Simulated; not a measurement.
## Al2O3: Ca on an Al site

Level of theory: PBEsol, collinear spin where a state has unpaired electrons to hold, scalar-relativistic; plane waves to 420 eV (PAW set soft_2), k-mesh 2×2×2 shifted by half a step.

The relaxed host crystal (Kohn–Sham gap 6.03 eV over the whole zone):

```
Al O
1.0
     2.38693    1.37810    4.33829
    -2.38693    1.37810    4.33829
     0.00000   -2.75619    4.33829
Al O
4 6
Direct
  0.14792 0.14792 0.14792
  0.35208 0.35208 0.35208
  0.64792 0.64792 0.64792
  0.85208 0.85208 0.85208
  0.94414 0.55586 0.25000
  0.44414 0.75000 0.05586
  0.55586 0.25000 0.94414
  0.25000 0.94414 0.55586
  0.75000 0.05586 0.44414
  0.05586 0.44414 0.75000
```

Supercell of 40 atoms, rows of the matrix [[-1,1,1],[1,-1,1],[1,1,-1]] times the cell vectors; Ca on an Al site at (0.148, 0.148, 0.148) in fractions of the cell above. Atoms are relaxed at the host's cell; charged cells sit in a uniform background.

Task: How does the lattice relax around the defect, and where do the electrons go?

Result: Distances from the Ca atom (Å), by shell of the perfect crystal:

| shell | perfect crystal | charge 0 | charge -1 |
| --- | --- | --- | --- |
| 3 O | 1.86 | 2.07 | 2.06 |
| 3 O | 1.97 | 2.27 | 2.27 |
| 1 Al | 2.66 | 2.84 | 2.84 |
| 3 Al | 2.80 | 2.89 | 2.87 |

```csv
charge,moment of the cell (μB),moment on Ca (μB),gap of the cell on the mesh (eV),carriers
0,1.00,0.01,0.04,in a band of the host or near its edge
-1,0.00,0.00,6.74,none in the bands
```

On this mesh the host's own supercell has a gap of 7.12 eV.

Task: What do these numbers say about the valence and the carriers?

Result: At charge 0 a carrier lies in a band of the host or at its edge (levels aligned by the semicore states), so it isn't shown to be bound to the defect (semilocal functionals spread carriers too far and can miss a bound one), and no level is taken from that state.

No formation energy is given, since the neutral cell holds a carrier in a band.

Relaxed cell at charge -1:

```
Al2O3 Ca_Al charge -1
1.0
    -4.7739   -2.7562    4.3383
     4.7739   -2.7562    4.3383
     0.0000    5.5124    4.3383
Ca Al O
1 15 24
Direct
  0.1289 0.1289 0.1289
  0.6467 0.6451 0.1495
  0.6451 0.1495 0.6467
  0.1495 0.6467 0.6451
  0.3469 0.3469 0.3469
  0.8494 0.8471 0.3566
  0.8471 0.3566 0.8494
  0.3566 0.8494 0.8471
  0.6485 0.6485 0.6485
  0.1529 0.1477 0.6438
  0.1477 0.6438 0.1529
  0.6438 0.1529 0.1477
  0.8527 0.8527 0.8527
  0.3526 0.3531 0.8493
  0.3531 0.8493 0.3526
  0.8493 0.3526 0.3531
  0.4047 0.5991 0.7500
  0.9069 0.0982 0.7551
  0.8977 0.5942 0.2502
  0.4154 0.0923 0.2619
  0.4075 0.2574 0.5888
  0.9026 0.7461 0.6017
  0.8674 0.2755 0.0954
  0.4061 0.7581 0.0967
  0.5991 0.7500 0.4047
  0.0923 0.2619 0.4154
  0.0982 0.7551 0.9069
  0.5942 0.2502 0.8977
  0.7500 0.4047 0.5991
  0.2502 0.8977 0.5942
  0.2619 0.4154 0.0923
  0.7551 0.9069 0.0982
  0.2574 0.5888 0.4075
  0.7581 0.0967 0.4061
  0.7461 0.6017 0.9026
  0.2755 0.0954 0.8674
  0.5888 0.4075 0.2574
  0.0954 0.8674 0.2755
  0.0967 0.4061 0.7581
  0.6017 0.9026 0.7461
```

Caveats: semilocal functionals make gaps too small, which shifts levels too; small supercell, so energies and levels can be off by tenths of an eV; the atoms kept the symmetry of the start, so a distorted state could lie lower.

Calcium takes its usual divalent state on the trivalent aluminium site and acts as a single acceptor. In the neutral cell the missing electron leaves a hole in the oxygen 2p valence states, which is why the cell carries a moment of 1.00 μB but Ca only 0.01. One added electron fills the hole and restores a closed shell.

The outward relaxation is mainly a size effect: Ca²⁺ is much larger than Al³⁺ and pushes both oxygen shells away, the farther one from 1.97 to 2.27 Å. These distances barely change with charge, as expected for a hole spread over many oxygens. Divalent acceptors in alumina are known, however, to trap the hole on a single neighbouring oxygen with a local distortion; residual self-interaction probably favours the spread-out state here. The neutral result is therefore no evidence of shallow acceptor behaviour or p-type conduction. The smaller gap of the charged cell suggests that the defect perturbs the band-edge states, but the gap alone doesn't show which edge moves.

Time and hardware: 6 of the runs behind this needed 1.6 to 37 s of wall time each (median 8.6 s), on 8 threads of Arm Neoverse V2. For example: PBEsol single point (40 atoms), 1.6 s; PBEsol cell relaxation (10 atoms), 6.4 s; PBEsol relaxation (2 runs, 40 atoms), 11 to 32 s each; PBEsol phonon run, 37 s. Launch command: `dft run input.yaml --threads 8 --pin off --max-ram 16384MiB --backend cpu --events-out ev --progress --plain --runs-dir out`. Each time covers all that its run computed. The machines were shared, and the program was a development build.
